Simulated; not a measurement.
Runs of the program on PtSe2 (Sudovikovite). The structure is trigonal, space group P-3m1 (No. 164). The conventional cell has a = 3.724 Å, b = 3.724 Å, c = 5.062 Å, α = 90.00°, β = 90.00°, γ = 120.00°. Around Pt (site symmetry -3m) lie 6 Se at 2.49 Å. Se (site symmetry 3m) is surrounded by 3 Pt at 2.49 Å.

```tsv
task	level	potentials or basis	U	cell	k mesh	cutoff (eV)	points for each segment of the path	hubbard projectors	double counting	mesh quality	gap on the mesh (eV)	pressure (GPa)	relaxed volume (Å³/atom)	largest force (eV/Å)
single point	PBE	built-in PAW	-	as given	3 × 3 × 2	420	-	-	-	coarse	none	7.1	-	(c)
band structure	PBE	PseudoDojo standard (PBE files)	-	as given	8 × 8 × 5	1170	14	-	-	not flagged	none	7.2	-	(a)
band structure	LDA+U	built-in PAW	Pt d U = 8 eV	as given	8 × 8 × 5	420	14	ortho-atomic (the default)	fll (the default)	not flagged	none	0.4	-	(b)
relaxation of cell and atoms	r2SCAN+U	built-in PAW	Pt d U = 8 eV	relaxed	8 × 8 × 5	500	-	ortho-atomic (the default)	fll (the default)	not flagged	-	0.0	20.95	0.01
band structure	PBE+U	built-in PAW	Pt d U = 6 eV	as given	8 × 8 × 5	420	14	ortho-atomic (the default)	fll (the default)	not flagged	none	7.8	-	0.76
band structure	RPBE	built-in PAW	-	as given	8 × 8 × 5	420	14	-	-	not flagged	none	9.8	-	(d)
relaxation of cell and atoms	exchange-only PBE	built-in PAW	-	relaxed	8 × 8 × 5	420	-	-	-	not flagged	1.08	0.0	37.12	-
```

Alike in all rows: no spin polarisation; smearing fermi-dirac 0.05 eV.

**Question.** Estimate the missing entries.

**Answer.** (a) 0.59; (b) 0.42; (c) 0.47; (d) 0.64.

Caveats: some runs use coarse meshes; spin-orbit coupling is left out, which moves the levels of the heavy elements (some runs); the PAW data sets come from PBE, with cores solved anew for the run's functional, which leaves a small shift of forces and pressure (some runs); U without spin polarisation on a metal has little footing (some runs); the plane-wave basis is chosen anew once the cell has moved, so the energies of steps on either side of that aren't comparable (some runs); the volume moved by over 15 % (some runs); odd divisions of the mesh miss points on the zone boundary, where band edges often lie, so the gap on the mesh can be too wide (some runs); the volume moved by +83 % from the deposited cell, more than functionals usually miss (some runs).

A k mesh can miss the band edges, and the runs leave out spin-orbit coupling on Pt, Se.

A gap of «none» marks a metal or a gap under the smearing width.

Cost: 7 timed runs behind this (inputs of 3 atoms) took 0.77 to 68 s of wall time each (median 7.5 s), on 2 threads of Arm Neoverse V1. Of these: PBE single point, 0.77 s; RPBE band structure, 4.7 s; PBE+U band structure, 6.2 s; LDA+U band structure, 7.5 s; PBE band structure, 18 s; r2SCAN+U cell relaxation, 28 s. Launch command: `dft run input.yaml --threads 2 --pin off --max-ram 5120MiB --backend cpu --events-out ev --progress --plain --runs-dir out`. The times give a sense of scale, and aren't a controlled comparison. The hosts were shared, and the program was a development build.
